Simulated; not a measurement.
**Convergence test, InSb**

Theory: DFT PBE, scalar-relativistic, plane waves, PAW.

```xyz
4
Lattice="3.0207 -3.0782 -0.0260 3.0106 3.0682 -0.0160 -0.0420 0.0100 6.1949" Properties=species:S:1:pos:R:3 pbc="T T T"
In    3.0528    1.2845    1.4073
In    2.9995   -1.4559    4.5978
Sb    3.1152   -1.6944    1.5474
Sb    2.8403    1.8404    4.5635
```

The Γ-centred k-mesh is 8×8×6, the occupation rule is Gaussian smearing, 0.1 eV and the spin treatment is unpolarised. The valence charge of the PAW sets is In 13, Sb 15.

The atoms are held and the plane-wave cutoff is swept. Energies are extrapolated to zero smearing and count from the reference run, 600 eV. The cell was strained and its atoms displaced at random, so that forces don't vanish. Spin–orbit coupling is left out. Pressure is positive in compression and holds a correction for the finite cutoff (Pulay stress).

Times are rough; the reference took 99 s on 1 thread of Arm Neoverse V2, on a shared host, peak memory 1 GiB.

(1) One run gave ΔE = 1037 meV/atom and P = 1.78 GPa. Which plane-wave cutoff did it use, of 200, 250, 300, 350, 420?

## Answers

(1) 250 eV. All runs:

| cutoff (eV) | ΔE (meV/atom) | P (GPa) | largest change of a force component (eV/Å) | plane waves at Γ | wall time (s) |
| --- | --- | --- | --- | --- | --- |
| 200 | 9236 | 2.59 | 0.616 | 709 | 21 |
| 250 | 1037 | 1.78 | 0.112 | 1039 | 25 |
| 300 | 82.0 | 1.35 | 0.014 | 1353 | 37 |
| 350 | 4.68 | 1.30 | 0.001 | 1715 | 49 |
| 420 | 1.42 | 1.29 | 0.000 | 2237 | 62 |
| 600 | 0.00 | 1.29 | 0.000 | 3827 | 99 |

This form isn't the usual stable structure of the compound.